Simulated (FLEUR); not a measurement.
MnSe under changes of volume

One of the cells (24.642 Å³/atom); the others are scaled copies at fixed shape and fractional positions:

```
Se Mn
1.0
     0.00000    2.91000    2.91000
     2.91000    0.00000    2.91000
     2.91000    2.91000    0.00000
Se Mn
1 1
Direct
  0.75000 0.75000 0.75000
  0.00000 0.00000 0.00000
```

| Property | Result |
| --- | --- |
| Program | FLEUR MaX-R8.1 (later development tree) |
| Functional | r2SCAN |
| Potentials or basis | all-electron |
| Basis | FLAPW |
| Kmax | 4.58 1/bohr |
| k mesh | 8 × 8 × 8 |
| Occupations | fermi-dirac, width 0.05 eV |
| Spin | collinear spin, ferromagnetic start |
| Starting moments | [0.0, 4.0] μB |

```csv
volume (Å³/atom),energy over the lowest point (meV/atom),gap on the mesh (eV)
23.164,65.64,0.11
23.656,43.10,0.25
24.642,?,?
25.628,1.23,0.73
26.121,0.00,0.81
```

Task: What does the run at 24.642 Å³/atom give?

Result: Energy over the lowest point 13.11 meV/atom; gap on the mesh 0.50 eV.

Worked out: A Birch-Murnaghan fit of order 2 (a polynomial in V^(-2/3)) to the other rows has its minimum at 26.01 Å³/atom with B0 = V·E''(V) = 56 GPa. It gives 13.65 meV/atom at 24.642 Å³/atom, against the run's 13.11. A parabola through the other rows of the gap, of slope 5.84 eV per unit of ln V there, gives 0.51 eV, against the run's 0.50.

Energies are extrapolated to zero smearing.

Caveats: the meta-GGA is that of a development version, with a GGA for the radial functions and cores and without core tails; a cell with one magnetic atom can't hold antiferromagnetic order, which such compounds often take.

A mesh can miss the band edges. Spin-orbit coupling on Se is left out.

Time and hardware: 5 timed runs behind this (r2SCAN equation of state; inputs of 2 atoms) took 4.7 to 5.7 min of wall time each (median 5.2 min), on one thread of Arm Neoverse V1. Launch command: `inpgen -f crystal.txt -profile fastHighL; fleur_MPI`. The hosts were shared, so the times are rough.
